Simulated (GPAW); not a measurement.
Input of a GPAW 26.7.0 run:

File run.py:

```python
from ase.eos import EquationOfState
from ase.io import Trajectory
from ase.spacegroup import crystal
from ase.units import GPa
from gpaw import GPAW, PW

# Mo 2a
atoms = crystal(['Mo'],
                basis=[[0.0, 0.0, 0.0]],
                spacegroup=229, setting=1,  # Im-3m
                cellpar=[3.16761794, 3.16761794, 3.16761794, 90.0, 90.0, 90.0],
                primitive_cell=True)

traj = Trajectory('eos.traj', 'w')
volumes, energies = [], []
for x in [0.94, 0.96, 0.98, 1.0, 1.02, 1.04, 1.06]:
    a = atoms.copy()
    a.set_cell(atoms.cell * x**(1 / 3), scale_atoms=True)
    calc = GPAW(mode=PW(600),
                xc='MGGA_X_R4SCAN+MGGA_C_R2SCAN',
                kpts={'size': (9, 9, 9), 'gamma': True},
                occupations={'name': 'fermi-dirac', 'width': 0.05},
                nbands=16,
                convergence={'density': 1e-05, 'energy': 1e-05},
                maxiter=150,
                txt=f'eos-{x:.2f}.txt')
    a.calc = calc
    energies.append(a.get_potential_energy(force_consistent=True))
    volumes.append(a.get_volume())
    p = -a.get_stress()[:3].mean() / GPa
    calc.write(f'eos-{x:.2f}.gpw')
    traj.write(a)
    print(f'{x:.2f} {volumes[-1]:10.4f} A^3 {energies[-1]:14.6f} eV {p:9.3f} GPa', flush=True)

v0, e0, B = EquationOfState(volumes, energies, eos='birchmurnaghan').fit()
print(f'V0 = {v0:.4f} A^3, E0 = {e0:.6f} eV, B0 = {B / GPa:.2f} GPa')
```

Potentials or basis: GPAW PAW data sets (gpaw-data 1.2.1), pw.

Command:

```console
$ OMP_NUM_THREADS=1 python run.py
```

(1) Estimate the equilibrium volume.

(2) What does it give for the bulk modulus?

Results:

(1) 15.57 Å³/atom (rough: see the caveat).

(2) 275 GPa (rough).

Caveat: the PAW data sets were made with another functional, which shifts forces and pressure a little.

The r4SCAN equation of state behind this needed 2.4 min of wall time on one thread of Intel Xeon 6975P-C (Granite Rapids). The host was shared with other jobs, which can slow a run.
